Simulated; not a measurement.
**Hf2Cu: from λ and ω_log to T_c (computed with an electronic-structure code)**

Space group I4/mmm (No. 139), 3 atoms in the cell of the first input below: a = 6.027 Å, b = 6.027 Å, c = 6.027 Å, α = 149.39°, β = 149.39°, γ = 43.84°.

The structure is a measured one, not always of the ambient phase, relaxed without spin–orbit coupling to zero pressure (pressure 0.0 GPa with this functional, without spin–orbit coupling). Functional: PBE.

Input:

```yaml
crystal:
  lattice:
    - [-1.5908895872, 1.5908895872, 5.5912342316]
    - [1.5908895872, -1.5908895872, 5.5912342316]
    - [1.5908895872, 1.5908895872, -5.5912342316]
  atoms:
    - { symbol: Hf, position: [0.3435543324, 0.3435543324, 0.0] }
    - { symbol: Hf, position: [0.6564456676, 0.6564456676, 0.0] }
    - { symbol: Cu, position: [0.0, 0.0, 0.0] }
basis:
  ecutwfc: 420
  ecutrho_ratio: 4
kpoints:
  mp_grid: { grid: [14, 14, 14] }
hamiltonian:
  xc: pbe
scf:
  occupations: { method: methfessel_paxton, width: 0.2 }
output: {}
phonons:
  supercell: [2, 2, 2]
  qpath:
    path:
      - [[0.0, 0.0, 0.0], [0.0, 0.0, 0.5], [0.25, 0.25, 0.25], [0.0, 0.5, 0.0], [0.0, 0.0, 0.0], [0.5, 0.5, -0.5], [0.27023973, 0.72976027, -0.27023973]]
      - [[-0.27023973, 0.27023973, 0.27023973], [0.0, 0.0, 0.0]]
      - [[0.0, 0.0, 0.5], [-0.04047946, 0.04047946, 0.5]]
      - [[0.5, 0.5, -0.04047946], [0.5, 0.5, -0.5]]
    npoints: 6
  electrical_resistivity: { mesh: [28, 28, 28], temperatures: [50, 100, 200, 300, 500] }
  superconductivity: { mesh: [28, 28, 28], eliashberg_equations: false }
```

```bash
dft run input.yaml --threads 8 --pin off --max-ram 15360MiB --backend cpu --events-out ev --progress --plain --runs-dir out
```

Time: 26 min on 8 threads of Intel(R) Xeon(R) Platinum 8259CL CPU @ 2.50GHz (Skylake/Cascade Lake), with other jobs on the host, peak memory 13 GiB.

On the finest mesh λ = 0.2713, ω_log = 11.741 meV, N(E_F) = 0.726 states per eV, spin and cell. λ by mesh: 28×28×28 0.271, 14×14×14 0.278, 7×7×7 0.296.

Task: What T_c does McMillan's formula in the Allen–Dynes form give for μ* = 0.10?

Result: T_c = (ω_log/1.2) exp[−1.04(1+λ)/(λ − μ*(1+0.62λ))] = (136.25 K/1.2) × exp(−1.3222/0.1545) = 0.02 K. λ still moved by 2 % between the two finest meshes, so T_c isn't settled to the digits shown. By mesh, finest first, the same formula gives 0.02, 0.03, 0.06 K.

Caveats: a T_c this low hangs on μ* by orders of magnitude and means in effect no superconductivity; no spin-orbit coupling, which matters for these elements; small supercell, couplings not converged in it; λ is not converged in the mesh, and T_c depends on it steeply.
